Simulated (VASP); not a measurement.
# SrAl4 (k07) (I4/mmm) in VASP: a series of runs

The runs below take SrAl4 (k07) through single point, relaxation of cell and atoms, with PBEsol.

All numbers are computed with VASP 6.6.1; they aren't measurements. Logs are shortened: lines on timing, memory, paths and dates and some standing lists are left out, and cuts for length are marked.

## 1. The structure

The structure is tetragonal, space group I4/mmm (No. 139). The conventional cell has a = 4.397 Å, b = 4.397 Å, c = 11.243 Å, α = 90.00°, β = 90.00°, γ = 90.00°. Sr (site symmetry 4/mmm) is surrounded by 16 Al at 3.37 to 3.57 Å. Al (site symmetry -4m2) has 4 Al at 2.67 Å as nearest neighbours. Al (site symmetry 4mm) has 5 Al at 2.61 to 2.67 Å as nearest neighbours.

## 2. Single point, PBEsol

Contents of INCAR:

```
ALGO = Fast ; EDIFF = 1E-7
ENCUT = 520 ; GGA = PS
ISIF = 2 ; ISMEAR = 0
LASPH = T ; LCHARG = F
LREAL = F ; LWAVE = F
NBANDS = 19 ; NELM = 100
PREC = Accurate ; SIGMA = 0.1
```

Contents of KPOINTS:

```
k-points
0
Gamma
  6 6 6
```

Contents of POSCAR:

```
SrAl4
1.0
   -2.1982809603      2.1982809603      5.6213070897
    2.1982809603     -2.1982809603      5.6213070897
    2.1982809603      2.1982809603     -5.6213070897
Sr Al
1 4
Direct
    0.0000000000      0.0000000000      0.0000000000
    0.7500000000      0.2500000000      0.5000000000
    0.2500000000      0.7500000000      0.5000000000
    0.3841011502      0.3841011502      0.0000000000
    0.6158988498      0.6158988498      0.0000000000
```

Potentials or basis: VASP PAW PBE potentials, release 64 (Sr_sv, Al).

Started as:

```bash
> cat potpaw_PBE.64/Sr_sv/POTCAR potpaw_PBE.64/Al/POTCAR > POTCAR
> mpirun -np 1 vasp_std > vasp.out
```

OUTCAR:

```text
EDIFF = 1E-7
   ENCUT = 520
   GGA = PS
   ISIF = 2
   ISMEAR = 0
   LASPH = T
   LREAL = F
   NELM = 100
   PREC = Accurate

 ion  position               nearest neighbor table
   1  0.000  0.000  0.000-   5 3.37   5 3.37   5 3.37   4 3.37   5 3.37   4 3.37   4 3.37   4 3.37
                             2 3.57   3 3.57   2 3.57   3 3.57   2 3.57   2 3.57   3 3.57   3 3.57
   2  0.750  0.250  0.500-   4 2.67   5 2.67   4 2.67   5 2.67   3 3.11   3 3.11   3 3.11   3 3.11
                             1 3.57   1 3.57   1 3.57   1 3.57
   3  0.250  0.750  0.500-   4 2.67   5 2.67   4 2.67   5 2.67   2 3.11   2 3.11   2 3.11   2 3.11
                             1 3.57   1 3.57   1 3.57   1 3.57
   4  0.384  0.384  0.000-   5 2.61   3 2.67   2 2.67   3 2.67   2 2.67   1 3.37   1 3.37   1 3.37
                             1 3.37
   5  0.616  0.616  0.000-   4 2.61   2 2.67   3 2.67   2 2.67   3 2.67   1 3.37   1 3.37   1 3.37
                             1 3.37

  LATTYP: Found a body centered tetragonal cell.
 ALAT       =     4.3965619206
 C/A-ratio  =     2.5571376868

  Lattice vectors:

 A1 = (  -2.1982809603,   2.1982809603,   5.6213070897)
 A2 = (   2.1982809603,  -2.1982809603,   5.6213070897)
 A3 = (   2.1982809603,   2.1982809603,  -5.6213070897)

Analysis of symmetry for initial positions (statically):
=====================================================================
 Subroutine PRICEL returns:
 Original cell was already a primitive cell.

 Routine SETGRP: Setting up the symmetry group for a
 body centered tetragonal supercell.

 Subroutine GETGRP returns: Found 16 space group operations
 (whereof 16 operations were pure point group operations)
 out of a pool of 16 trial point group operations.

The static configuration has the point symmetry D_4h.

Analysis of symmetry for dynamics (positions and initial velocities):
=====================================================================
 Subroutine PRICEL returns:
 Original cell was already a primitive cell.

 Routine SETGRP: Setting up the symmetry group for a
 body centered tetragonal supercell.

 Subroutine GETGRP returns: Found 16 space group operations
 (whereof 16 operations were pure point group operations)
 out of a pool of 16 trial point group operations.

The dynamic configuration has the point symmetry D_4h.

 Subroutine INISYM returns: Found 16 space group operations
 (whereof 16 operations are pure point group operations),
 and found     1 'primitive' translations

----------------------------------------------------------------------------------------

                                     Primitive cell

  volume of cell :     108.6585

  direct lattice vectors                    reciprocal lattice vectors
    -2.198280960  2.198280960  5.621307090     0.000000000  0.227450453  0.088947284
     2.198280960 -2.198280960  5.621307090     0.227450453  0.000000000  0.088947284
     2.198280960  2.198280960 -5.621307090     0.227450453  0.227450453  0.000000000

  length of vectors
     6.423703897  6.423703897  6.423703897     0.244223930  0.244223930  0.321663515

  position of ions in fractional coordinates (direct lattice)
     0.000000000  0.000000000  0.000000000
     0.750000000  0.250000000  0.500000000
     0.250000000  0.750000000  0.500000000
     0.384101150  0.384101150  0.000000000
     0.615898850  0.615898850  0.000000000

  ion indices of the primitive-cell ions
   primitive index   ion index
                 1           1
                 2           2
                 3           3
                 4           4
                 5           5

----------------------------------------------------------------------------------------

 KPOINTS: k-points

Automatic generation of k-mesh.
 Grid dimensions read from file:
 generate k-points for:    6    6    6

 Generating k-lattice:

  Cartesian coordinates                     Fractional coordinates (reciprocal lattice)
     0.000000000  0.037908409  0.014824547     0.166666667  0.000000000  0.000000000
     0.037908409  0.000000000  0.014824547     0.000000000  0.166666667  0.000000000
     0.037908409  0.037908409  0.000000000     0.000000000  0.000000000  0.166666667

  Length of vectors
     0.040703988  0.040703988  0.053610586

  Shift w.r.t. Gamma in fractional coordinates (k-lattice)
     0.000000000  0.000000000  0.000000000

 Subroutine IBZKPT returns following result:
 ===========================================

 Found     30 irreducible k-points:

 Following reciprocal coordinates:
            Coordinates               Weight
  0.000000  0.000000  0.000000      1.000000
  0.166667 -0.000000  0.000000      8.000000
  0.333333 -0.000000  0.000000      8.000000
  0.500000 -0.000000  0.000000      4.000000
  0.166667  0.166667  0.000000      8.000000
  0.333333  0.166667  0.000000     16.000000
[... 16 lines left out ...]
 -0.333333 -0.333333  0.166667      8.000000
 -0.166667 -0.333333  0.166667      8.000000
 [... further k-points ...]
   k-points           NKPTS =     30   k-points in BZ     NKDIM =     30   number of bands    NBANDS=     19
   number of dos      NEDOS =    301   number of ions     NIONS =      5
   total plane-waves  NPLWV = 110592
   dimension x,y,z NGX =    48 NGY =   48 NGZ =   48
   dimension x,y,z NGXF=    96 NGYF=   96 NGZF=   96
   ions per type =               1   4
   NGX,Y,Z   is equivalent  to a cutoff of  12.42, 12.42, 12.42 a.u.
   NGXF,Y,Z  is equivalent  to a cutoff of  24.84, 24.84, 24.84 a.u.
 SYSTEM =  unknown system
   PREC   = accura    normal or accurate (medium, high low for compatibility)
   ISTART =      0    job   : 0-new  1-cont  2-samecut
   ICHARG =      2    charge: 1-file 2-atom 10-const
   ISPIN  =      1    spin polarized calculation?
   LNONCOLLINEAR =      F non collinear calculations
   LSORBIT =      F    spin-orbit coupling
   LASPH  =      T    aspherical Exc in radial PAW
   ENCUT  =  520.0 eV  38.22 Ry    6.18 a.u.  11.94 11.94 11.94*2*pi/ulx,y,z
   NELM   =    100;   NELMIN=  2; NELMDL= -5     # of ELM steps
   EDIFF  = 0.1E-06   stopping-criterion for ELM
   LREAL  =      F    real-space projection
   EDIFFG = 0.1E-05   stopping-criterion for IOM
   NSW    =      0    number of steps for IOM
   IBRION =     -1    ionic relax: 0-MD 1-quasi-New 2-CG
   NFREE  =      0    steps in history (QN), initial steepest desc. (CG)
   ISIF   =      2    stress and relaxation
   ISYM   =      2    0-nonsym 1-usesym 2-fastsym
   POTIM  = 0.5000    time-step for ionic-motion
   TEBEG  =    0.0;   TEEND  =   0.0 temperature during run
   PSTRESS=    0.0 pullay stress
   NELECT =      22.0000    total number of electrons
   NUPDOWN=      -1.0000    fix difference up-down
   EMIN   =  10.00;   EMAX   =-10.00  energy-range for DOS
   EFERMI =   0.00;   METHOD = LEGACY
   ISMEAR =     0;   SIGMA  =   0.10  broadening in eV -4-tet -1-fermi 0-gaus
   EFERMI_NEDOS =   21; number of points for ismear=-14 and -15
   IALGO  =     68    algorithm
   IMIX   =      4    mixing-type and parameters
     AMIX     =   0.40;   BMIX     =  1.00
     AMIX_MAG =   1.60;   BMIX_MAG =  1.00
  volume/ion in A,a.u.               =      21.73       146.65
  Fermi-wavevector in a.u.,A,eV,Ry     =   0.961305  1.816603 12.573241  0.924107
  Thomas-Fermi vector in A             =   2.090665
   LORBIT       =      0    0 simple, 1 ext, 2 COOP (PROOUT), +10 PAW based schemes
   GGA     = PS    functional components
   LHFCALC =     F    Hartree Fock is set to
   AEXX    =    0.0000 exact exchange contribution
   IVDW    =     0    specifies the selected vdW correction
   LEPSILON=     F    determine dielectric tensor
   LRPA    =     F    only Hartree local field effects (RPA)
 non-spin polarized calculation
 RMM-DIIS sequential band-by-band and
 Gauss-broadening in eV      SIGMA  =   0.10
  energy-cutoff  :      520.00
  volume of cell :      108.66
 maximum number of plane-waves:      2950
   NGX = 23   NGY = 23   NGZ = 23

 number of electron      22.0000000 magnetization

 Free energy of the ion-electron system (eV)
  ---------------------------------------------------
  ext. energy  EPLUGINS =         0.00000000
  ---------------------------------------------------
  free energy    TOTEN  =       -19.31334169 eV

  energy without entropy =      -19.30744733  energy(sigma->0) =      -19.31039451

 E-fermi :   5.4810     XC(G=0):  -9.5375

 val. band max:        5.3919558873   @ k =   0.5000  -0.0000   0.0000
 cond. band min:       5.4865561622   @ k =   0.3333  -0.0000   0.0000
 fundamental gap:      0.0946002749
 Fermi energy:         5.4809853399

 k-point     1 :       0.0000    0.0000    0.0000
  band No.  band energies     occupation
      1     -29.8532      2.00000
      2     -11.9767      2.00000
      3     -11.9063      2.00000
      4     -11.9063      2.00000
      5      -3.8756      2.00000
      6       0.8734      2.00000
[... 11 lines left out ...]
     18      10.3505      0.00000
     19      10.4164      0.00000

 k-point     2 :       0.1667   -0.0000    0.0000
  band No.  band energies     occupation
      1     -29.8522      2.00000
      2     -11.9739      2.00000
      3     -11.9369      2.00000
      4     -11.9033      2.00000
      5      -3.6255      2.00000
      6       0.3540      2.00000
[... 11 lines left out ...]
     18       9.8414      0.00000
     19      10.1101      0.00000

 k-point     3 :       0.3333   -0.0000    0.0000
  band No.  band energies     occupation
      1     -29.8502      2.00000
      2     -11.9971      2.00000
      3     -11.9680      2.00000
      4     -11.8973      2.00000
      5      -2.9151      2.00000
      6      -0.5830      2.00000
[... 434 lines left out ...]
      1     -29.8512      2.00000
      2     -11.9774      2.00000
      3     -11.9357      2.00000
      4     -11.9309      2.00000
      5      -3.0673      2.00000
      6      -0.8502      2.00000
[... 11 lines left out ...]
     18       9.1038      0.00000
     19      10.0163      0.00000

 k-point    24 :      -0.1667   -0.3333    0.1667
  band No.  band energies     occupation
      1     -29.8522      2.00000
      2     -11.9792      2.00000
      3     -11.9371      2.00000
      4     -11.9036      2.00000
      5      -3.4164      2.00000
      6      -0.5971      2.00000
[... 11 lines left out ...]
     18       9.3563      0.00000
     19       9.8255      0.00000

 [... further k-points ...]

------------------------ aborting loop because EDIFF is reached ----------------------------------------

  FORCE on cell =-STRESS in cart. coord.  units (eV):
  Direction    XX          YY          ZZ          XY          YZ          ZX
  --------------------------------------------------------------------------------------
  -------------------------------------------------------------------------------------
  Total        0.0305817      0.0305817      0.0413160      0.0000000      0.0000000      0.0000000
  in kB        0.4509289      0.4509289      0.6092072      0.0000000      0.0000000      0.0000000
  external PRESSURE =       0.5036884 kB  Pullay stress =       0.0000000 kB

 VOLUME and BASIS-vectors are now :
 -----------------------------------------------------------------------------
  energy-cutoff  :      520.00
  volume of cell :      108.66
      direct lattice vectors                 reciprocal lattice vectors
    -2.198280960  2.198280960  5.621307090     0.000000000  0.227450453  0.088947284
     2.198280960 -2.198280960  5.621307090     0.227450453  0.000000000  0.088947284
     2.198280960  2.198280960 -5.621307090     0.227450453  0.227450453  0.000000000

 POSITION                                       TOTAL-FORCE (eV/Angst)
 -----------------------------------------------------------------------------------
      0.00000      0.00000      0.00000         0.000000      0.000000     -0.000000
      0.00000      2.19828      2.81065         0.000000      0.000000      0.000000
      2.19828      0.00000      2.81065         0.000000      0.000000      0.000000
      0.00000      0.00000      4.31830        -0.000000     -0.000000      0.014504
      0.00000      0.00000      6.92431         0.000000      0.000000     -0.014504
 -----------------------------------------------------------------------------------
    total drift:                                0.000000     -0.000000     -0.000000

  FREE ENERGIE OF THE ION-ELECTRON SYSTEM (eV)
  ---------------------------------------------------
  free  energy   TOTEN  =       -19.3133416877 eV

  energy  without entropy=      -19.3074473306  energy(sigma->0) =      -19.31039451
```

Run time: 92 s. Hardware: 1 thread of Intel Xeon 6975P-C (Granite Rapids), shared host; peak memory 0.35 GiB.

What came out:

```yaml
Free_energy: -19.3133 eV
Pressure: 0.1 GPa
Largest_force: 0.015 eV/Å
Band_gap_on_the_k_mesh: none (metal or under the smearing width)
```

Forces on the atoms (eV/Å):
```
Sr   0.000  0.000  0.000
Al   0.000  0.000  0.000
Al   0.000  0.000  0.000
Al   0.000  0.000  0.015
Al   0.000  0.000 -0.015
```

Levels at points of the mesh, in eV from the Fermi level:
```
           k point  band 8  band 9  band 10  band 11  band 12  band 13  band 14  band 15
(0.00, 0.00, 0.00)   -2.22   -2.22    -1.24    -0.31     0.50     0.50     0.54     3.23
(0.50, 0.00, 0.00)   -3.73   -1.22    -0.65    -0.36    -0.09     1.03     1.17     1.35
(0.50, 0.50, 0.00)   -5.24   -3.16    -2.30    -1.89     0.65     1.35     1.37     3.52
(0.50, 0.50, 0.50)   -2.18   -1.97    -0.63    -0.33     1.06     1.06     1.72     2.18
```

Caveat: the PAW data sets were made with another functional, which shifts forces and pressure a little.

## 3. Relaxation of cell and atoms, PBEsol

This run uses another cell than the first one, of 21.87 Å³/atom, 1.007 times its volume.

Contents of INCAR:

```
SYSTEM = SrAl4
PREC = Accurate
ENCUT = 600
EDIFF = 1E-6
ISMEAR = 0
SIGMA = 0.1
LREAL = .FALSE.
LASPH = .TRUE.
NELM = 100
ALGO = Fast
ISIF = 3
LWAVE = .FALSE.
LCHARG = .FALSE.
GGA = PS
IBRION = 2
NSW = 100
EDIFFG = -0.05
```

Contents of KPOINTS:

```
regular mesh
0
G
  6 6 6
  0 0 0
```

Contents of POSCAR:

```
SrAl4
1.0
   -2.2212000000      2.2212000000      5.5418000000
    2.2212000000     -2.2212000000      5.5418000000
    2.2212000000      2.2212000000     -5.5418000000
Sr Al
1 4
Direct
    0.0000000000      0.0000000000      0.0000000000
    0.7500000000      0.2500000000      0.5000000000
    0.2500000000      0.7500000000      0.5000000000
    0.3957180000      0.3957180000      0.0000000000
    0.6042820000      0.6042820000      0.0000000000
```

Potentials or basis: VASP PAW PBE potentials, release 64 (Sr_sv, Al).

Started as:

```bash
> cat potpaw_PBE.64/Sr_sv/POTCAR potpaw_PBE.64/Al/POTCAR > POTCAR
> mpirun -np 1 vasp_std > vasp.out
```

It took 5.5 min on 1 thread of Intel Xeon 6975P-C (Granite Rapids), shared host; peak memory 0.43 GiB.

It converged, with:

```yaml
Free_energy: -19.3125 eV
Relaxed_volume: 21.67 Å³/atom
Relaxed_cell: a = 6.436 Å, b = 6.436 Å, c = 6.436 Å, α = 140.19°, β = 140.19°, γ = 57.56°
Space_group_after_relaxing_to_0.05_Å: I4/mmm (No. 139)
Energy_gained_by_relaxing: 65.8 meV/atom
Ionic_steps: 4
Pressure_after_relaxing: 0.2 GPa
Largest_force_after_relaxing: 0.012 eV/Å
Band_gap_on_the_k_mesh: none (metal or under the smearing width)
```

Forces on the atoms (eV/Å):
```
Sr   0.000  0.000  0.000
Al   0.000  0.000  0.000
Al   0.000  0.000  0.000
Al   0.000  0.000 -0.012
Al   0.000  0.000  0.012
```

Stress tensor (GPa, compression positive):
```
 0.32  0.00  0.00
 0.00  0.32  0.00
 0.00  0.00 -0.15
```

Step by step:
| step | energy change (eV) | largest force (eV/Å) | pressure (GPa) | volume (Å³) |
| --- | --- | --- | --- | --- |
| 1 | 0.0000 | 2.6106 | 0.17 | 109.37 |
| 2 | -0.3233 | 0.0101 | -0.60 | 109.67 |
| 3 | -0.3241 | 0.0898 | -0.62 | 109.65 |
| 4 | -0.3290 | 0.0116 | 0.16 | 108.33 |

Final structure:
```
CELL_PARAMETERS angstrom
-2.19112 2.19112 5.64073
2.19112 -2.19112 5.64073
2.19112 2.19112 -5.64073
ATOMIC_POSITIONS crystal
Sr 0.00000 0.00000 0.00000
Al 0.75000 0.25000 0.50000
Al 0.25000 0.75000 0.50000
Al 0.38447 0.38447 0.00000
Al 0.61553 0.61553 0.00000
```

Levels at points of the mesh, in eV from the Fermi level:
| k point | band 8 | band 9 | band 10 | band 11 | band 12 | band 13 | band 14 | band 15 |
| --- | --- | --- | --- | --- | --- | --- | --- | --- |
| (0.00, 0.00, 0.00) | -2.21 | -2.21 | -1.21 | -0.32 | 0.51 | 0.51 | 0.55 | 3.41 |
| (0.50, 0.00, 0.00) | -3.75 | -1.20 | -0.69 | -0.34 | -0.12 | 1.06 | 1.19 | 1.35 |
| (0.50, 0.50, 0.00) | -5.25 | -3.19 | -2.31 | -1.92 | 0.61 | 1.33 | 1.33 | 3.46 |
| (0.50, 0.50, 0.50) | -2.17 | -1.94 | -0.70 | -0.31 | 1.05 | 1.05 | 1.65 | 2.18 |

Caveat: the PAW data sets were made with another functional, which shifts forces and pressure a little; the relaxation stopped at a loose force limit of 0.05 eV/Å, so its end isn't a converged minimum.
